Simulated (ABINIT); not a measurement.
Crystal: AlAs.

```
As Al
1.0
     0.00000    2.83040    2.83040
     2.83040    0.00000    2.83040
     2.83040    2.83040    0.00000
As Al
1 1
Direct
  0.75000 0.75000 0.75000
  0.00000 0.00000 0.00000
```

Base run:

* Program: ABINIT 10.8.3 (patched build)
* Functional: HSE06
* Potentials or basis: SG15 NC PBE v1.2
* Cutoff: 816 eV
* k mesh: 6 × 6 × 6
* Occupations: fermi-dirac, width 0.05 eV
* Spin: no spin polarisation

Its results: band gap on the k mesh 2.89 eV, indirect (least direct gap 3.84 eV).

Q: The run is repeated on the same cell with these changes: functional from HSE06 to PBE; potentials or basis from SG15 NC PBE v1.2 to PseudoDojo NC SR PBE v0.4.1 standard; cutoff from 816 eV to 1088 eV; valence electrons from 16 to 18. What comes out?

A: Band gap on the k mesh 1.44 eV, indirect (least direct gap 2.05 eV).

Caveats: exact exchange is summed on a coarse mesh, which widens gaps by tenths of an eV (some runs); Libxc's HSE differs a little from that of other programs (some runs).

A k mesh can miss the band edges.

Wall time of the runs with 2 atoms in the input: PBE single point, 8.8 s on 4 MPI ranks of Arm Neoverse V2; HSE06 single point, 11 min on 4 MPI ranks of Arm Neoverse V1. Launch command: `mpirun --bind-to none -np 4 abinit run.abi > log 2>&1`. Each time covers all that its run computed. The hosts were shared with other jobs, which can slow a run.
